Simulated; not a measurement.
A 4-atom cell of Sr2NCl started from a crystallographic database (r2SCAN geometry), in the program:

```
Sr N Cl
1.0
     1.94426    1.12252    7.03393
    -1.94426    1.12252    7.03393
     0.00000   -2.24503    7.03393
Sr N Cl
2 1 1
Cartesian
  0.0000 0.0000 4.8576
  0.0000 0.0000 16.2442
  0.0000 0.0000 10.5509
  0.0000 0.0000 0.0000
```

G0W0@r2SCAN with 346 empty bands, a screening cutoff of 140 eV and a 4×4×4 mesh (PAW, contour deformation) gives 3.107 eV over the mesh points, from an r2SCAN gap of 2.206 eV; it sums over 362 bands with 349 plane waves in the screening and a wave cutoff of 500 eV. G0W0 here is at a finite number of bands, screening cutoff and k mesh, not at the basis limit. The values are computed, spin-unpolarised, and not measurements.

Q: Estimate the gap with frequency model Godby-Needs pole.

A: 3.050 eV (-0.057 eV), from a Kohn-Sham gap of 2.206 eV.

Q: Estimate the gap with starting point PBE, with them a wave cutoff of 420 eV.

A: 2.949 eV (-0.158 eV), from a Kohn-Sham gap of 1.908 eV.

Q: Estimate the gap with starting point HSE06, with them a wave cutoff of 420 eV.

A: 3.443 eV (+0.336 eV), from a Kohn-Sham gap of 2.918 eV.

Q: Another run gave a Kohn-Sham gap of 1.789 eV and a G0W0 gap of 2.958 eV, summing over 362 bands with 349 plane waves in the screening and a wave cutoff of 420 eV. What was changed?

A: Starting point LDA, with them a wave cutoff of 420 eV. The Kohn-Sham gap has moved while bands and screening basis stay; the higher wave cutoff is that of a meta-GGA.

Time and hardware: 5 timed runs behind this (inputs of 4 atoms) needed 5.3 to 11 min of wall time each (median 7 min), on 2 threads of Arm Neoverse V1. Launch command: `dft run input.yaml --threads 2 --pin off --max-ram 3686MiB --backend cpu --events-out ev --progress --plain --runs-dir out`. The hosts were shared, and the program was a development build.
